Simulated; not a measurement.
**Relaxing Cr3Te4**

Theory: DFT PBE, scalar-relativistic, plane waves, PAW.

The start is a database structure of Cr3Te4, space group C2/m (No. 12).

Input of the last, converged step (default PAW datasets):

```yaml
crystal:
  lattice:
    - [7.1258971325, -2.00129484, 0.0]
    - [7.1258971325, 2.00129484, 0.0]
    - [-3.2858711977, 0.0, 6.1627202627]
  atoms:
    - { symbol: Cr, position: [0.0, 0.0, 0.0], spin: 3.75 }
    - { symbol: Cr, position: [0.7406675, 0.7406675, 0.72285042], spin: 3.54 }
    - { symbol: Cr, position: [0.2593325, 0.2593325, 0.27714958], spin: 3.54 }
    - { symbol: Te, position: [0.63333127, 0.63333127, 0.9733652], spin: -0.14 }
    - { symbol: Te, position: [0.36666873, 0.36666873, 0.0266348], spin: -0.14 }
    - { symbol: Te, position: [0.87738752, 0.87738752, 0.54784175], spin: -0.17 }
    - { symbol: Te, position: [0.12261248, 0.12261248, 0.45215825], spin: -0.17 }
basis:
  ecutwfc: 420
kpoints:
  mp_grid: { grid: [10, 10, 6] }
hamiltonian:
  xc: pbe
scf:
  occupations: { method: gaussian, width: 0.1 }
output:
  forces: true
  stress: true
  eigenvalues: true
  populations: true
magnetization:
  spin_polarized: true
relax:
  adjacent_minimum: "off"
  f_tol: 0.01
  max_steps: 80
  cell: { stress_tol: 0.05 }
```

Launched as:

```bash
dft run input.yaml --threads 4 --pin off --max-ram 10240MiB --backend cpu --events-out ev --progress --plain --runs-dir out
```

Time: 6.9 min on 4 threads of Intel(R) Xeon(R) Platinum 8375C CPU @ 2.90GHz (Ice Lake), on a shared host, peak memory 2.9 GiB.

End of the output:

```
--- Stress (GPa, compression-positive) ---
       -0.015477       0.000000      -0.005377
        0.000000       0.013321       0.000000
       -0.005377       0.000000       0.013749
  P = ⅓ Tr σ = 0.0039 GPa (0.039 kbar)
  k-point 0 ↑: bands = ["-61.9924", "-61.9808", "-61.9807", "-33.3840", "-33.3818", "-33.3753", "-33.3661", "-33.3575", "-33.3559", "-33.3529", "-33.3512", "-33.3447", "-26.0540", "-26.0473", "-26.0468", "-26.0466", "-26.0281", "-26.0277", "-26.0207", "-26.0190", "-26.0168", "-26.0124", "-25.8690", "-25.8652", "-25.8596", "-25.8594", "-25.8586", "-25.8582", "-25.8430", "-25.8416", "-25.8402", "-25.8386", "-1.8423", "-0.1728", "-0.1246", "0.0048", "4.8639", "5.2804", "5.8997", "7.4643", "7.5011", "7.8990", "8.0275", "8.2125", "8.3143", "8.8661", "9.1532", "9.1640", "9.2437", "9.3300", "9.3303", "9.4533", "9.5692", "10.2643", "10.5709", "10.6065", "10.9034", "11.1309", "11.2182", "11.8026", "12.1905", "12.8336", "12.8786", "14.0865", "14.0985", "14.4493", "15.3134", "16.2453", "16.6302", "16.8643", "16.8891"]
  k-point 1 ↑: bands = ["-61.9924", "-61.9809", "-61.9806", "-33.3840", "-33.3818", "-33.3752", "-33.3658", "-33.3586", "-33.3550", "-33.3529", "-33.3513", "-33.3448", "-26.0540", "-26.0473", "-26.0468", "-26.0466", "-26.0281", "-26.0277", "-26.0207", "-26.0190", "-26.0168", "-26.0124", "-25.8688", "-25.8654", "-25.8596", "-25.8594", "-25.8586", "-25.8582", "-25.8430", "-25.8416", "-25.8402", "-25.8386", "-1.7633", "-0.3285", "-0.1217", "-0.0207", "4.9930", "5.5246", "6.0234", "7.4485", "7.5026", "7.9432", "8.0335", "8.1367", "8.3545", "8.8265", "9.0155", "9.0622", "9.1072", "9.3329", "9.3530", "9.5164", "9.5400", "10.1033", "10.2998", "10.5036", "10.8625", "10.8868", "11.3178", "11.9275", "12.2236", "12.5680", "12.8640", "13.9851", "14.5857", "15.0578", "15.6882", "16.3538", "16.7540", "16.9404", "17.0656"]
  k-point 2 ↑: bands = ["-61.9924", "-61.9809", "-61.9806", "-33.3840", "-33.3819", "-33.3750", "-33.3649", "-33.3603", "-33.3541", "-33.3528", "-33.3514", "-33.3450", "-26.0540", "-26.0473", "-26.0467", "-26.0466", "-26.0280", "-26.0277", "-26.0206", "-26.0190", "-26.0168", "-26.0123", "-25.8683", "-25.8659", "-25.8597", "-25.8594", "-25.8586", "-25.8583", "-25.8429", "-25.8416", "-25.8402", "-25.8387", "-1.5427", "-0.6763", "-0.1314", "-0.0717", "5.3323", "6.0878", "6.3267", "7.3779", "7.5042", "7.7844", "8.0736", "8.1370", "8.3665", "8.4270", "8.7800", "8.8409", "9.0057", "9.3693", "9.4085", "9.4725", "9.4967", "9.8003", "10.0443", "10.3272", "10.6019", "11.0672", "11.2669", "11.7654", "12.1507", "12.6797", "12.8600", "14.2730", "14.9559", "15.7013", "16.1675", "16.6061", "16.8746", "17.3356", "17.5094"]
  k-point 171 ↓: bands = ["-58.6774", "-58.6771", "-58.5419", "-30.1250", "-30.1234", "-30.0978", "-30.0938", "-30.0824", "-30.0808", "-29.9967", "-29.9817", "-29.9388", "-26.0788", "-26.0779", "-26.0751", "-26.0751", "-26.0518", "-26.0515", "-26.0466", "-26.0458", "-26.0408", "-26.0392", "-25.8998", "-25.8993", "-25.8942", "-25.8928", "-25.8910", "-25.8905", "-25.8766", "-25.8744", "-25.8743", "-25.8712", "-1.1901", "-1.1437", "-0.2917", "-0.2018", "6.1751", "6.5387", "7.4259", "7.4289", "7.8254", "8.1747", "8.4681", "8.6125", "9.1061", "9.2516", "9.8512", "10.2493", "11.3000", "11.8134", "12.0279", "12.1120", "12.5034", "12.5049", "12.8056", "12.9192", "13.1973", "13.2331", "13.3302", "13.4060", "13.4929", "13.8533", "14.2652", "15.2754", "15.7410", "16.1248", "16.5189", "17.8229", "18.0420", "18.1920", "18.4557"]
--- Relaxed structure (4 steps of the walk, 3 accepted, 1 SCFs on fresh bases) ---
  F+E_penalty+E_count = -38054.27666235 eV   max|allowed force component| = 4.892e-3 eV/Å   (the final SCF, on the basis selected at the relaxed cell)
  cell:  # Å, volume = 173.2194 Å³
    - [7.053619, -1.999652, -0.024185]
    - [7.053619, 1.999652, -0.024185]
    - [-3.273458, 0.000000, 6.151674]
  atoms:
    - { symbol: Cr, position: [0.000000, 0.000000, 0.000000] }
    - { symbol: Cr, position: [0.741016, 0.741016, 0.721200] }
    - { symbol: Cr, position: [0.258984, 0.258984, 0.278800] }
    - { symbol: Te, position: [0.633445, 0.633445, 0.973750] }
    - { symbol: Te, position: [0.366555, 0.366555, 0.026250] }
    - { symbol: Te, position: [0.879155, 0.879155, 0.547030] }
    - { symbol: Te, position: [0.120845, 0.120845, 0.452970] }
--- Löwdin populations: 7 sites ---
  site symbol q [e]    m [muB]
     0     Cr     13.5453     3.7170
     1     Cr     13.5431     3.5629
     2     Cr     13.5431     3.5629
     3     Te     16.2548    -0.2078
     4     Te     16.2548    -0.2078
     5     Te     16.2032    -0.2761
     6     Te     16.2032    -0.2761
  spilling = 0.004268 (of n_electrons = 106.000000)
```

Total energies depend on the potentials used, so only differences within one code and one set of settings carry meaning.

The result has space group C2/m (No. 12). Cr on Wyckoff site a (1 atom of the primitive cell) is coordinated by 6 Te at 2.79–2.81 Å and 2 Cr at 3.23 Å; Cr on Wyckoff site i (2 atoms of the primitive cell) is coordinated by 6 Te at 2.71–2.84 Å and 1 Cr at 3.23 Å; Te on Wyckoff site i (2 atoms of the primitive cell) has 5 Cr at 2.81–2.84 Å; around Te on Wyckoff site i (2 atoms of the primitive cell) lie 4 Cr at 2.71–2.79 Å.

Against the elements it lies at -0.17 eV/atom. Energies over the elements count from the elements' standard structures at the same level, with no empirical corrections.

The k mesh leaves about 4 meV/atom of noise in metals. Spin–orbit coupling is left out.

A structure relaxed within its symmetry needn't be a true minimum.